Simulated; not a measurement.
**InAs: the effect of functional**

InAs:

```xyz
2
Lattice="0.0000 2.9152 2.9152 2.9152 0.0000 2.9152 2.9152 2.9152 0.0000" Properties=species:S:1:pos:R:3 pbc="T T T"
In    2.9152    2.9152    2.9152
As    0.0000    0.0000    0.0000
```

Measurements of this composition are mostly on another form, of space group No. 216.

The cell isn't the ideal one: volume scaled by 1.04.

Alike in all runs:

- Program: an electronic-structure code
- Task: single point
- Potentials or basis: all-electron LAPW, scalar-relativistic
- Cutoff: 214 eV (chosen from the basis error)
- Basis error allowed: 0.001 eV/atom
- k mesh: 8 × 8 × 8
- Occupations: fermi-dirac, width 0.05 eV
- Spin: no spin polarisation

**Question.** One run gave: pressure -5.2 GPa. Which functional did it use?
A. r2SCAN
B. LDA
C. PBEsol

**Answer.** C.

```csv
functional,pressure (GPa)
LDA,-6.8
PBEsol,-5.2
r2SCAN,-4.5
```

Wall times with 2 atoms in the input: PBEsol single point, 9.7 s; LDA single point, 14 s; r2SCAN single point, 18 s. They ran on one thread of AMD EPYC 7R43 (Zen 3). Each time covers all that its run computed. The hosts were shared, and the program was a development build.
